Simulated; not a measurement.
The system is LiPb.

```xyz
2
Lattice="3.5220 0.0000 0.0000 0.0000 3.5220 0.0000 0.0000 0.0000 3.5220" Properties=species:S:1:pos:R:3 pbc="T T T"
Pb    0.0000    0.0000    0.0000
Li    1.7610    1.7610    1.7610
```

```yaml
Program: an electronic-structure code
Task: relaxation of cell and atoms
Functional: LDA
Potentials_or_basis: built-in PAW
Cutoff: "420 eV (not typed: the program's choice for these potentials)"
k_mesh: 8 × 8 × 8
Occupations: fermi-dirac, width 0.05 eV
Spin: no spin polarisation
```

At the start: volume 21.84 Å³/atom.

**Question.** Where does the relaxation end?

**Answer.** It ends after 6 steps and the volume is 20.74 Å³/atom (-5.0 %); space group Pm-3m (No. 221, to 0.05 Å).

Step by step:
| step | energy change (eV) | largest force (eV/Å) | volume (Å³) |
| --- | --- | --- | --- |
| 1 | 0.0000 | 0.0000 | 43.69 |
| 2 | -0.0122 | 0.0000 | 40.88 |
| 3 | -0.0132 | 0.0000 | 41.54 |
| 4 | -0.0130 | 0.0000 | 41.54 |
| 5 | -0.0130 | 0.0000 | 41.49 |
| 6 | -0.0130 | 0.0000 | 41.49 |

Final structure:
```
CELL_PARAMETERS angstrom
3.46183 0.00000 0.00000
0.00000 3.46183 0.00000
0.00000 0.00000 3.46183
ATOMIC_POSITIONS crystal
Pb 0.00000 0.00000 0.00000
Li 0.50000 0.50000 0.50000
```

Caveat: the plane-wave basis is chosen anew once the cell has moved, so the energies of steps on either side of that aren't comparable; the PAW data sets come from PBE, with cores solved anew for the run's functional, which leaves a small shift of forces and pressure.

Timing: the LDA cell relaxation behind this (2 atoms in its input) took 4.8 s (wall time) on 2 threads of Intel Xeon Platinum 8259CL (Skylake/Cascade Lake), with a peak memory of 0.37 GiB. The command was `dft run input.yaml --threads 2 --pin off --max-ram 5632MiB --backend cpu --events-out ev --progress --plain --runs-dir out`. The host was shared, so the time is rough. The program was a development build.
